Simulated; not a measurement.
EuO:

```xyz
2
Lattice="0.0000 2.5720 2.5720 2.5720 0.0000 2.5720 2.5720 2.5720 0.0000" Properties=species:S:1:pos:R:3 pbc="T T T"
Eu    0.0000    0.0000    0.0000
O     2.5720    2.5720    2.5720
```

* Program: an electronic-structure code
* Task: single point
* Functional: PBE
* Potentials or basis: built-in PAW
* Cutoff: 420 eV (not typed: the program's choice for these potentials)
* k mesh: 9 × 9 × 9
* Occupations: fermi-dirac, width 0.05 eV
* Spin: collinear spin, ferromagnetic start
* Starting moments: [7.0, 0.0] μB

On this cell: pressure -4.1 GPa; largest force zero by symmetry; net moment 6.98 μB per cell; site moments Eu +6.62; O -0.08 μB; band gap on the k mesh none (metal or under the smearing width).

The same run follows on a disturbed copy (atoms moved at random, drawn with an rms of 0.05 Å):

```
Eu O
1.0
     0.00000    2.57195    2.57195
     2.57195    0.00000    2.57195
     2.57195    2.57195    0.00000
Eu O
1 1
Cartesian
  0.0314 0.0132 0.0261
  2.5804 2.5645 2.4984
```

What does the disturbed cell give?

The energy (extrapolated to zero smearing) moves by +5.0 meV/atom; pressure -3.8 GPa; largest force 0.201 eV/Å; net moment 6.98 μB per cell; site moments Eu +6.58; O -0.08 μB; band gap on the k mesh none (metal or under the smearing width).

Forces in eV/Å, atoms in the order of the input:
```
Eu  -0.042 -0.038 -0.193
O    0.042  0.038  0.193
```

Stress tensor (GPa, compression positive):
```
-4.02  0.00  0.01
 0.00 -4.03  0.01
 0.01  0.01 -3.22
```

Caveats: spin-orbit coupling is left out, which moves the levels of the heavy elements; a cell with one magnetic atom can't hold antiferromagnetic order, which such compounds often take; without U or exact exchange the f levels are misplaced, which can close gaps and shift moments and volumes.

Timing: of two timed runs behind this (PBE single point; inputs of 2 atoms), the shorter took 4.1 s of wall time and the longer 53 s, on one thread of Intel Xeon at 2.3 GHz. Launch command: `dft run input.yaml --threads 1 --pin off --max-ram 3584MiB --backend cpu --events-out ev --progress --plain --runs-dir out`. The hosts were shared, so the times are rough. The program was a development build.
